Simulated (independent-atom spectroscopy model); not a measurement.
**Simulated characterisation of Cs₂WCl₆**

Density 4.092 g/cm³ (from a cell in the Crystallography Open Database); formula mass 662 g/mol; mass fractions Cs 40.1 %, W 27.8 %, Cl 32.1 %.

**Photon attenuation.** Calculated by the mixture rule from the Elam, Ravel and Sieber tables (narrow beam).

```csv
hν (keV),μ/ρ (cm²/g),half-value layer (mm),photo (%),coherent (%),incoherent (%)
13.1,97.71,0.0173,97.9,2.0,0.1
15,68.79,0.0246,97.4,2.5,0.1
46.8,8.584,0.197,94.5,4.2,1.4
50,7.235,0.234,93.9,4.5,1.6
100,2.150,0.788,89.9,4.7,5.4
140.5,0.9245,1.83,82.1,6.0,11.9
150,0.7911,2.14,80.0,6.3,13.7
163,0.6521,2.60,77.1,6.6,16.3
200,0.4166,4.07,68.6,7.1,24.3
511,0.1030,16.4,23.6,4.9,71.5
```

**Electron-excited X-ray lines.** Simulated for a thin foil from relativistic binary-encounter-Bethe cross sections with tabulated yields, Coster-Kronig feeding and branching; no absorption or detector response. Only a fixed set of main lines is modelled (Kα, Kβ; from Sc Lℓ, Lη, Lα, Lβ1-4,6,15, Lγ1-3; from Gd Mα and Mβ, which are rough), and Siegbahn partners within 80 eV are merged at their weighted mean. Lines under 0.5 % are left out.

Conditions: 200 keV beam, spectrum up to 40 keV.

```tsv
energy (keV)	assignment	relative intensity
1.773	W Mα1,2	28.9
1.834	W Mβ	9.1
2.622	Cl Kα1,2	100.0
2.816	Cl Kβ1,3	8.1
3.795	Cs Lℓ	1.2
4.285	Cs Lα1,2	32.2
4.620	Cs Lβ1	14.4
4.690	Cs Lβ3,4	5.7
4.935	Cs Lβ2,15	4.9
5.281	Cs Lγ1	2.2
5.549	Cs Lγ2,3	1.3
7.387	W Lℓ	0.79
8.391	W Lα1,2	16.9
9.525	W Lβ4	1.1
9.672	W Lβ1	7.6
9.819	W Lβ3	1.4
9.960	W Lβ2,15	3.0
11.285	W Lγ1	1.4
11.646	W Lγ2,3	0.65
30.625	Cs Kα2	2.5
30.973	Cs Kα1	4.6
34.964	Cs Kβ1,3	1.3
```

**Electron mean free paths.** Calculated: TPP-2M for λ, Dirac partial waves of free atoms for elastic scattering, and the effective attenuation length L = λ(1 − 0.738 ω), ω being the single-scattering albedo. The TPP-2M gap parameter is set to 0, which shortens the paths if the solid is an insulator. Both formulas are extrapolated above 2 keV.

TPP-2M valence count per formula unit: 50; free-electron plasmon energy 16.0 eV.

| energy (eV) | inelastic λ (nm) | elastic (nm) | transport (nm) | albedo | attenuation length (nm) |
| --- | --- | --- | --- | --- | --- |
| 100 | 0.527 | 0.456 | 1.22 | 0.301 | 0.410 |
| 300 | 0.949 | 0.771 | 2.77 | 0.255 | 0.770 |
| 394 | 1.14 | 0.885 | 3.54 | 0.243 | 0.935 |
| 700 | 1.72 | 1.19 | 6.10 | 0.220 | 1.44 |
| 1400 | 2.93 | 1.77 | 13.6 | 0.177 | 2.55 |
| 2990 | 5.40 | 2.80 | 36.8 | 0.128 | 4.89 |
| 3000 | 5.41 | 2.81 | 37.0 | 0.128 | 4.90 |
| 5000 | 8.26 | 3.91 | 76.5 | 0.097 | 7.67 |
